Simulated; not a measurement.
**CsYCdTe3 (Cmcm): the equilibrium volume**

At what volume is CsYCdTe3 (Cmcm) free of pressure?

Computed with an electronic-structure code (DFT PBE, scalar-relativistic, plane waves, PAW, unless a step's input says otherwise).

3 further runs of the same task are left out: 2 that didn't finish, 1 set aside as unsound or not needed. Runs told in other sessions of the task aren't counted.

**1. The starting structure**

It takes space group Cmcm (No. 63, orthorhombic). The conventional cell has a = 4.569 Å, b = 17.282 Å, c = 11.916 Å, α = 90.00°, β = 90.00°, γ = 90.00°. Cs (site symmetry m2m) is surrounded by 8 Te at 3.93 to 4.21 Å and 2 Cd at 4.33 Å. Y (site symmetry 2/m) has 6 Te at 3.14 to 3.19 Å in its first shell of neighbours. Cd (site symmetry m2m) has 4 Te at 2.80 to 2.88 Å in its first shell of neighbours. Around Te (site symmetry m) lie 1 Cd at 2.80 Å and 2 Y at 3.14 Å and 2 Cs at 3.99 Å. Around Te (site symmetry m2m) lie 2 Cd at 2.88 Å and 2 Y at 3.19 Å and 2 Cs at 3.93 Å.

Coordinates:

```xyz
12
Lattice="2.2843 -8.6409 0.0000 2.2843 8.6409 0.0000 0.0000 0.0000 11.9157" Properties=species:S:1:pos:R:3 pbc="T T T"
Cs    2.2843    4.3329    8.9368
Cs    2.2843   -4.3329    2.9789
Y     0.0000    0.0000    0.0000
Y     0.0000    0.0000    5.9579
Cd    2.2843   -0.6241    8.9368
Cd    2.2843    0.6241    2.9789
Te    2.2843   -2.0792   11.3348
Te    2.2843    2.0792    5.3769
Te    2.2843    2.0792    0.5810
Te    2.2843   -2.0792    6.5388
Te    2.2843   -7.5096    8.9368
Te    2.2843    7.5096    2.9789
```

**2. At the starting volume (PBE, 4×4×2 mesh)**

Contents of input.yaml:

```yaml
crystal:
  lattice:
    - [2.2842657099, -8.6409285612, 0.0]
    - [2.2842657099, 8.6409285612, 0.0]
    - [0.0, 0.0, 11.9157273426]
  atoms:
    - { symbol: Cs, position: [0.2492782929, 0.7507217071, 0.75] }
    - { symbol: Cs, position: [0.7507217071, 0.2492782929, 0.25] }
    - { symbol: "Y", position: [0.0, 0.0, 0.0] }
    - { symbol: "Y", position: [0.0, 0.0, 0.5] }
    - { symbol: Cd, position: [0.5361130084, 0.4638869916, 0.75] }
    - { symbol: Cd, position: [0.4638869916, 0.5361130084, 0.25] }
    - { symbol: Te, position: [0.6203135489, 0.3796864511, 0.951243638] }
    - { symbol: Te, position: [0.3796864511, 0.6203135489, 0.451243638] }
    - { symbol: Te, position: [0.3796864511, 0.6203135489, 0.048756362] }
    - { symbol: Te, position: [0.6203135489, 0.3796864511, 0.548756362] }
    - { symbol: Te, position: [0.9345360839, 0.0654639161, 0.75] }
    - { symbol: Te, position: [0.0654639161, 0.9345360839, 0.25] }
basis:
  ecutwfc: 420
kpoints:
  mp_grid: { grid: [4, 4, 2] }
hamiltonian:
  xc: pbe
scf:
  occupations: { method: gaussian, width: 0.1 }
output:
  forces: true
  stress: true
  eigenvalues: true
```

Run with:

```console
$ dft run input.yaml --threads 8 --pin off --max-ram 14336MiB --backend cpu --events-out ev --progress --plain --runs-dir out
```

After this run come: Relaxing cell and atoms.

**Question.** What will these runs give? Wanted: volume; pressure; conventional cell; gap on the mesh.

The runs gave:

```
         quantity                                                                        value
           volume                                                               39.103 Å³/atom
         pressure                                                                     0.01 GPa
conventional cell  a = 4.550 Å, b = 17.343 Å, c = 11.894 Å, α = 90.00°, β = 90.00°, γ = 90.00°
  gap on the mesh                                                                      1.57 eV
```

What this shows: The volume stayed near 39.10 Å³/atom, where the pressure is zero within 0.01 GPa. No dispersion term is included, so distances between weakly bound layers or units are the least certain numbers.

These are semilocal Kohn-Sham gaps, which aren't the measured quantity. Such gaps usually fall short of the measured ones; spin-orbit coupling, left out here, narrows gaps with Te, so the two errors partly cancel. Spin-orbit coupling is left out, though the cell holds Te; it can move the gap.

Wall times with 12 atoms in the input: PBE single point, 5.7 s; PBE cell relaxation, 63 s. They ran on 8 threads of Arm Neoverse V2. Each time covers all that its run computed. The hosts were shared, so the times are rough. The program was a development build.
